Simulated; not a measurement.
# Cd2SeS: properties of a relaxed candidate, part 2 of 2

This session takes a relaxed cell of Cd2SeS and sets out to measure the bulk modulus from energies at several volumes.

DFT PBE, scalar-relativistic, plane waves, PAW. Earlier steps stand in the parts before.

## 7. Changed: ecutwfc 350 eV

input.yaml reads:

```yaml
crystal:
  lattice:
    - [4.1980488189, 0.0, 0.0]
    - [-2.0990244095, 3.6356169235, 0.0]
    - [0.0, 0.0, 6.860387396]
  atoms:
    - { symbol: Cd, position: [0.0, 0.0, 0.4883017724] }
    - { symbol: Cd, position: [0.3333333333, 0.6666666667, 0.0109410391] }
    - { symbol: Se, position: [0.3333333333, 0.6666666667, 0.6274971638] }
    - { symbol: S, position: [0.0, 0.0, 0.1212590446] }
basis:
  ecutwfc: "350 eV"
kpoints:
  mp_grid: { grid: [6, 6, 4] }
hamiltonian:
  xc: pbe
scf:
  occupations: { method: gaussian, width: 0.02 }
output:
  forces: true
  eigenvalues: true
  stress: true
```

Launch:

```console
dft run input.yaml --threads 1 --pin off --max-ram 2560MiB --backend cpu --events-out ev --progress --plain --runs-dir out
```

Standard output, shortened:

```text
Warning: basis.ecutwfc = 350 eV is below the records' recommended 420 eV, and the density's cutoff is lower with it unless basis.ecutrho_ratio is high enough to keep the records' density cutoff: compare with a run at a higher cutoff
Warning: RAYON_NUM_THREADS=1 ignored (pool sized by the plan → 1); use --threads N
[...]
Pseudopotentials: kind: paw
Pseudopotential: Cd, paw, valence charge 20, recommended cutoff 420 eV (normal), Cd.paw
Pseudopotential: Se, paw, valence charge 16, recommended cutoff 420 eV (normal), Se.paw
Pseudopotential: S, paw, valence charge 6, recommended cutoff 420 eV (normal), S.paw
Functional definition: PBE
[...]
Crystal: 4 atoms, lattice volume = 104.707 Å³
Basis set: ecut = 350 eV, 1545 PW (Γ), exchange–correlation on 54×54×90 points (8 copies of the dense FFT grid, shifted against one another)
Bands: 38, of which v1, the nominal top of the filled ones, is band 31 counted from 1 (30 counted from 0)
Symmetry: 6 space group operations
Space group: P3m1 (ITA 156), of the structure as read, at distance tolerance 4.7e-5 Å
k-points: 24 of 144 (time reversal used)
[...]
SCF iter   1: F=—  HF=-22882.511159 eV  |F-HF|=—  |Δ(HF+E_count)|=         —  Δρ=7.56e-4  dr2=9.79e-4  ethr=1.77e-3  ⟨swp⟩=6.2  Hψ=3493  notcnv=0
[...]
SCF iter   6: F=-22882.512589 eV  HF=-22882.512589 eV  |F-HF|=5.31e-8  |Δ(HF+E_count)|=   6.91e-7  Δρ=7.02e-6  dr2=8.11e-8  ethr=1.61e-10  ⟨swp⟩=5.1  Hψ=3749  notcnv=0
[...]
SCF converged after 6 iterations
Free energy (F): -22882.512589 eV
[...]
E sigma→0 (E₀):  -22882.512589 eV
Fermi energy:    7.890505 eV
[...]
--- Forces (eV/Å), atoms counted from 1 ---
  atom   1  Cd     0.00000000     0.00000000     0.00013980
  atom   2  Cd     0.00000000     0.00000000     0.00046105
  atom   3  Se    -0.00000000     0.00000000    -0.00043997
  atom   4  S      0.00000000    -0.00000000    -0.00019557
[...]
--- Stress (GPa, compression-positive) ---
        3.460472       0.000000      -0.000000
        0.000000       3.460472       0.000000
       -0.000000       0.000000       3.468408
  P = ⅓ Tr σ = 3.4631 GPa (34.631 kbar)
--- Band table (eV; the first three rows and the last of 24) ---
[...]
```

It took 3 s on 1 thread of Intel Xeon 6975P-C (Granite Rapids), shared host; peak memory 0.39 GiB.

| run | ending | energy change | pressure (GPa) | gap (eV) | force (eV/Å) | cycles | time |
| --- | --- | --- | --- | --- | --- | --- | --- |
| step 6 | converged | 0 | 3.5 | 0.81 | 0.00 | - | 15 s |
| variant | converged | +2.4 meV/atom | 3.5 | 0.81 | 0.00 | 6 | 3 s |

Changing the cutoff moves the energy by +2.4 meV/atom. The lower cutoff gives the higher energy: the smaller basis describes the state less well. The log warns that the cutoff is under what these potentials recommend, so the shift is basis error.

## 8. The cell scaled to 1.06 of its volume

input.yaml reads:

```yaml
crystal:
  lattice:
    - [4.3720589763, 0.0, 0.0]
    - [-2.1860294881, 3.7863141403, 0.0]
    - [0.0, 0.0, 7.1326283927]
  atoms:
    - { symbol: Cd, position: [0.0, 0.0, 0.4895233857] }
    - { symbol: Cd, position: [0.3333333333, 0.6666666667, 0.0102239633] }
    - { symbol: Se, position: [0.3333333333, 0.6666666667, 0.6259349891] }
    - { symbol: S, position: [0.0, 0.0, 0.1223166817] }
basis:
  ecutwfc: 420
kpoints:
  mp_grid: { grid: [6, 6, 4] }
hamiltonian:
  xc: pbe
scf:
  occupations: { method: gaussian, width: 0.02 }
output:
  forces: true
  stress: true
  eigenvalues: true
relax:
  adjacent_minimum: "off"
  f_tol: 0.01
  max_steps: 30
  cell: { stress_tol: 0.1, fix: [volume] }
```

Launch:

```console
dft run input.yaml --threads 1 --pin off --max-ram 2560MiB --backend cpu --events-out ev --progress --plain --runs-dir out
```

Standard output, shortened:

```text
Warning: RAYON_NUM_THREADS=1 ignored (pool sized by the plan → 1); use --threads N
[...]
Pseudopotentials: kind: paw
Pseudopotential: Cd, paw, valence charge 20, recommended cutoff 420 eV (normal), Cd.paw
Pseudopotential: Se, paw, valence charge 16, recommended cutoff 420 eV (normal), Se.paw
Pseudopotential: S, paw, valence charge 6, recommended cutoff 420 eV (normal), S.paw
Functional definition: PBE
[...]
Crystal: 4 atoms, lattice volume = 118.073 Å³
Basis set: ecut = 420 eV, 2297 PW (Γ), exchange–correlation on 60×60×96 points (8 copies of the dense FFT grid, shifted against one another)
Bands: 38, of which v1, the nominal top of the filled ones, is band 31 counted from 1 (30 counted from 0)
Symmetry: 6 space group operations
Space group: P3m1 (ITA 156), of the structure as read, at distance tolerance 4.9e-5 Å
k-points: 24 of 144 (time reversal used)
[...]
       -0.000000      -2.462343       0.000000
        0.000000       0.000000      -2.470607
  P = ⅓ Tr σ = -2.4651 GPa (-24.651 kbar)
--- Band table (eV; the first three rows and the last of 24) ---
[...]
--- Relaxed structure (3 steps of the walk, 3 accepted, 1 SCFs on fresh bases) ---
  F+E_penalty+E_count = -22882.53634038 eV   max|allowed force component| = 1.074e-3 eV/Å   (the final SCF, on the basis selected at the relaxed cell)
  cell:  # Å, volume = 118.0734 Å³
    - [4.372555614051779, -2.887090523549194e-11, -2.860604577314591e-34]
    - [-2.186277807000887, 3.7867442412435417, -3.0289389328577264e-34]
    - [-4.66682392422898e-34, -8.400283063612163e-34, 7.131008227399751]
  atoms:
    - { symbol: Cd, position: [-1.434134718463541e-33, -2.7755575615628914e-17, 0.4898266914686254] }
    - { symbol: Cd, position: [0.33333333333333337, 0.6666666666666666, 0.010023876360963883] }
    - { symbol: Se, position: [0.33333333333333337, 0.6666666666666666, 0.6254911011603262] }
    - { symbol: S, position: [-1.5140479693258374e-33, -2.7755575615628914e-17, 0.12265735081008436] }
```

It took 19 s on 1 thread of Intel Xeon 6975P-C (Granite Rapids), shared host; peak memory 0.46 GiB.

Relaxation path:

| step | energy from step 1 (eV/cell) | largest force component (eV/Å) | pressure (GPa) | volume (Å³) |
| --- | --- | --- | --- | --- |
| 1 | 0.0000 | 0.0196 | -2.47 | 118.07 |
| 2 | 0.0000 | 0.0220 | -2.46 | 118.07 |
| 3 | -0.0001 | 0.0010 | -2.47 | 118.07 |
| 4 | -0.0001 | 0.0011 | -2.47 | 118.07 |

Step 1 is the start. Step 4 repeats the geometry before it on a plane-wave basis chosen anew for that cell, so its energy need not be comparable with the rows above.

|  | before | after | change |
| --- | --- | --- | --- |
| a (Å) | 4.372 | 4.373 | 0.0 % |
| b (Å) | 4.372 | 4.373 | 0.0 % |
| c (Å) | 7.133 | 7.131 | 0.0 % |
| volume (Å³/atom) | 29.52 | 29.52 | 0.0 % |
| shortest distance (Å) | 2.619 | 2.618 | 0.0 % |
| space group (0.01 Å) | P3m1 | P3m1 | same |

The run keeps the 6 symmetry operations of the start, so it could not have lowered the symmetry.

## 9. Point at V/V0 = 0.91

input.yaml reads:

```yaml
crystal:
  lattice:
    - [4.1529050103, 0.0, 0.0]
    - [-2.0764525052, 3.5965212384, 0.0]
    - [0.0, 0.0, 6.786614072]
  atoms:
    - { symbol: Cd, position: [0.0, 0.0, 0.4883017724] }
    - { symbol: Cd, position: [0.3333333333, 0.6666666667, 0.0109410391] }
    - { symbol: Se, position: [0.3333333333, 0.6666666667, 0.6274971638] }
    - { symbol: S, position: [0.0, 0.0, 0.1212590446] }
basis:
  ecutwfc: 420
kpoints:
  mp_grid: { grid: [6, 6, 4] }
hamiltonian:
  xc: pbe
scf:
  occupations: { method: gaussian, width: 0.02 }
output:
  forces: true
  stress: true
  eigenvalues: true
relax:
  adjacent_minimum: "off"
  f_tol: 0.01
  max_steps: 30
  cell: { stress_tol: 0.1, fix: [volume] }
```

Launch:

```console
dft run input.yaml --threads 1 --pin off --max-ram 2560MiB --backend cpu --events-out ev --progress --plain --runs-dir out
```

Standard output, shortened:

```text
[...]
relax step   4: F+E_penalty+E_count = -22882.42773132 eV  Δ(F+E_penalty+E_count) = +2.967e-6 eV  max|allowed force component| = 6.610e-4 eV/Å  Δτ_max = 0.0000 Å  P = +5.677 GPa  Ω = 101.365 Å³  fix = [volume]  reactions: volume +5.677 GPa  stress off target by 4.95e-3 GPa on what of the [...]
SCF converged after 4 iterations
Free energy (F): -22882.427731 eV
[...]
E sigma→0 (E₀):  -22882.427731 eV
Fermi energy:    8.405934 eV
[...]
--- Forces (eV/Å), atoms counted from 1 ---
  atom   1  Cd    -0.00000000    -0.00000000    -0.00020648
  atom   2  Cd     0.00000000     0.00000000    -0.00035814
  atom   3  Se     0.00000000     0.00000000    -0.00009652
  atom   4  S     -0.00000000    -0.00000000     0.00066095
[...]
--- Stress (GPa, compression-positive) ---
        5.674607       0.000000       0.000000
        0.000000       5.674607      -0.000000
        0.000000      -0.000000       5.682030
  P = ⅓ Tr σ = 5.6771 GPa (56.771 kbar)
--- Band table (eV; the first three rows and the last of 24) ---
[...]
--- Relaxed structure (3 steps of the walk, 3 accepted, 1 SCFs on fresh bases) ---
  F+E_penalty+E_count = -22882.42773132 eV   max|allowed force component| = 6.610e-4 eV/Å   (the final SCF, on the basis selected at the relaxed cell)
  cell:  # Å, volume = 101.3649 Å³
    - [4.15147077589789, 2.8857572441210625e-11, -8.57695689610399e-34]
    - [-2.0757353879739364, 3.595279154981838, -2.7403735136834547e-33]
    - [-1.401633223493727e-33, -5.980301753573235e-33, 6.791304109421413]
  atoms:
    - { symbol: Cd, position: [5.703293043333277e-34, -2.775557561562891e-17, 0.48774801195400774] }
    - { symbol: Cd, position: [0.33333333333333337, 0.6666666666666666, 0.011220025588420524] }
    - { symbol: Se, position: [0.33333333333333337, 0.6666666666666666, 0.6281227753176987] }
    - { symbol: S, position: [1.4137934326576618e-34, -2.775557561562891e-17, 0.12090820703987294] }
```

Wall time 15 s (1 thread of Intel Xeon 6975P-C (Granite Rapids), shared host); peak memory 0.42 GiB.

## 10. Volume × 1.10

input.yaml reads:

```yaml
crystal:
  lattice:
    - [4.4268786297, 0.0, 0.0]
    - [-2.2134393148, 3.8337893528, 0.0]
    - [0.0, 0.0, 7.2196012393]
  atoms:
    - { symbol: Cd, position: [0.0, 0.0, 0.4898266915] }
    - { symbol: Cd, position: [0.3333333333, 0.6666666667, 0.0100238764] }
    - { symbol: Se, position: [0.3333333333, 0.6666666667, 0.6254911012] }
    - { symbol: S, position: [0.0, 0.0, 0.1226573508] }
basis:
  ecutwfc: 420
kpoints:
  mp_grid: { grid: [6, 6, 4] }
hamiltonian:
  xc: pbe
scf:
  occupations: { method: gaussian, width: 0.02 }
output:
  forces: true
  stress: true
  eigenvalues: true
relax:
  adjacent_minimum: "off"
  f_tol: 0.01
  max_steps: 30
  cell: { stress_tol: 0.1, fix: [volume] }
```

Launch:

```console
dft run input.yaml --threads 1 --pin off --max-ram 2560MiB --backend cpu --events-out ev --progress --plain --runs-dir out
```

Standard output, shortened:

```text
[...]
relax step   4: F+E_penalty+E_count = -22882.44993760 eV  Δ(F+E_penalty+E_count) = -1.522e-6 eV  max|allowed force component| = 1.143e-3 eV/Å  Δτ_max = 0.0000 Å  P = -3.703 GPa  Ω = 122.529 Å³  fix = [volume]  reactions: volume -3.703 GPa  stress off target by 6.11e-3 GPa on what of the [...]
SCF converged after 3 iterations
Free energy (F): -22882.449938 eV
[...]
E sigma→0 (E₀):  -22882.449938 eV
Fermi energy:    5.636964 eV
[...]
--- Forces (eV/Å), atoms counted from 1 ---
  atom   1  Cd     0.00000000     0.00000000    -0.00107139
  atom   2  Cd    -0.00000000    -0.00000000    -0.00101313
  atom   3  Se    -0.00000000    -0.00000000     0.00093908
  atom   4  S      0.00000000     0.00000000     0.00114191
[...]
--- Stress (GPa, compression-positive) ---
       -3.699797      -0.000000      -0.000000
       -0.000000      -3.699797      -0.000000
       -0.000000      -0.000000      -3.708959
  P = ⅓ Tr σ = -3.7029 GPa (-37.029 kbar)
--- Band table (eV; the first three rows and the last of 24) ---
[...]
--- Relaxed structure (3 steps of the walk, 2 accepted, 1 SCFs on fresh bases) ---
  F+E_penalty+E_count = -22882.44993760 eV   max|allowed force component| = 1.143e-3 eV/Å   (the final SCF, on the basis selected at the relaxed cell)
  cell:  # Å, volume = 122.5291 Å³
    - [4.427379125046725, -2.887064832592134e-11, -5.357728779945243e-20]
    - [-2.21368956249836, 3.8342227944898206, 1.4222384203946274e-20]
    - [-8.737683721446048e-20, -2.366415463194011e-20, 7.217969044520005]
  atoms:
    - { symbol: Cd, position: [6.087037740280353e-20, -2.775557561562845e-17, 0.49016287792199814] }
    - { symbol: Cd, position: [0.3333333333333333, 0.6666666666666665, 0.009796195968848882] }
    - { symbol: Se, position: [0.3333333333333333, 0.6666666666666665, 0.6249357775736355] }
    - { symbol: S, position: [8.090141756032903e-20, -2.7755575615628306e-17, 0.12310416843551754] }
```

It took 19 s on 1 thread of Intel Xeon 6975P-C (Granite Rapids), shared host; peak memory 0.46 GiB.

## 11. Volume × 0.88

input.yaml reads:

```yaml
crystal:
  lattice:
    - [4.1053395046, 0.0, 0.0]
    - [-2.0526697523, 3.5553283021, 0.0]
    - [0.0, 0.0, 6.7158389287]
  atoms:
    - { symbol: Cd, position: [0.0, 0.0, 0.487748012] }
    - { symbol: Cd, position: [0.3333333333, 0.6666666667, 0.0112200256] }
    - { symbol: Se, position: [0.3333333333, 0.6666666667, 0.6281227753] }
    - { symbol: S, position: [0.0, 0.0, 0.120908207] }
basis:
  ecutwfc: 420
kpoints:
  mp_grid: { grid: [6, 6, 4] }
hamiltonian:
  xc: pbe
scf:
  occupations: { method: gaussian, width: 0.02 }
output:
  forces: true
  stress: true
  eigenvalues: true
relax:
  adjacent_minimum: "off"
  f_tol: 0.01
  max_steps: 30
  cell: { stress_tol: 0.1, fix: [volume] }
```

Launch:

```console
dft run input.yaml --threads 1 --pin off --max-ram 2560MiB --backend cpu --events-out ev --progress --plain --runs-dir out
```

Standard output, shortened:

```text
[...]
relax step   4: F+E_penalty+E_count = -22882.28266807 eV  Δ(F+E_penalty+E_count) = -1.495e-7 eV  max|allowed force component| = 1.947e-3 eV/Å  Δτ_max = 0.0000 Å  P = +8.307 GPa  Ω = 98.023 Å³  fix = [volume]  reactions: volume +8.307 GPa  stress off target by 4.66e-3 GPa on what of the [...]
SCF converged after 5 iterations
Free energy (F): -22882.282668 eV
[...]
E sigma→0 (E₀):  -22882.282668 eV
Fermi energy:    8.958156 eV
[...]
--- Forces (eV/Å), atoms counted from 1 ---
  atom   1  Cd     0.00000000     0.00000000    -0.00059317
  atom   2  Cd     0.00000000    -0.00000000    -0.00194668
  atom   3  Se     0.00000000    -0.00000000     0.00071451
  atom   4  S      0.00000000     0.00000000     0.00182692
[...]
--- Stress (GPa, compression-positive) ---
        8.304354      -0.000000      -0.000000
       -0.000000       8.304354      -0.000000
       -0.000000      -0.000000       8.311344
  P = ⅓ Tr σ = 8.3067 GPa (83.067 kbar)
--- Band table (eV; the first three rows and the last of 24) ---
[...]
--- Relaxed structure (3 steps of the walk, 3 accepted, 1 SCFs on fresh bases) ---
  F+E_penalty+E_count = -22882.28266807 eV   max|allowed force component| = 1.947e-3 eV/Å   (the final SCF, on the basis selected at the relaxed cell)
  cell:  # Å, volume = 98.0232 Å³
    - [4.103409642357535, 1.8291188873843425e-33, 7.145284317053767e-20]
    - [-2.0517048211787676, 3.553656992415643, -3.572642158526626e-20]
    - [1.168882099023083e-19, 4.862353089207093e-33, 6.722157426084441]
  atoms:
    - { symbol: Cd, position: [-3.951412147317605e-20, -2.775557561562891e-17, 0.4870953141797724] }
    - { symbol: Cd, position: [0.3333333333333333, 0.6666666666666666, 0.011492912927654527] }
    - { symbol: Se, position: [0.3333333333333333, 0.6666666666666666, 0.6288318488291337] }
    - { symbol: S, position: [-1.993348103836203e-20, -2.775557561562891e-17, 0.12057894396343928] }
```

Wall time 14 s (1 thread of Intel Xeon 6975P-C (Granite Rapids), shared host); peak memory 0.45 GiB.

## 12. Fit of the equation of state

| volume (Å³/atom) | energy above the lowest point (meV/atom) | pressure (GPa) | gap on the mesh (eV) |
| --- | --- | --- | --- |
| 24.506 | 77.0 | 8.31 | 0.93 |
| 25.341 | 40.7 | 5.68 | 0.87 |
| 26.177 | 17.0 | 3.46 | 0.81 |
| 27.012 | 4.0 | 1.59 | 0.74 |
| 27.848 | 0.0 | 0.00 | 0.68 |
| 28.683 | 3.6 | -1.33 | 0.62 |
| 29.518 | 13.6 | -2.47 | 0.56 |
| 30.632 | 35.2 | -3.70 | 0.48 |

## 13. Summary of results

This closing draws on all 2 parts.

| quantity | value |
| --- | --- |
| equilibrium volume of the fit | 27.85 Å³/atom |
| bulk modulus | 48 GPa |
| its pressure derivative | 4.6 |

What this shows: The fit puts the minimum at 27.85 Å³/atom with B = 48 GPa and B' = 4.6. The gap on the mesh goes from 0.93 eV at the smallest volume to 0.48 eV at the largest.
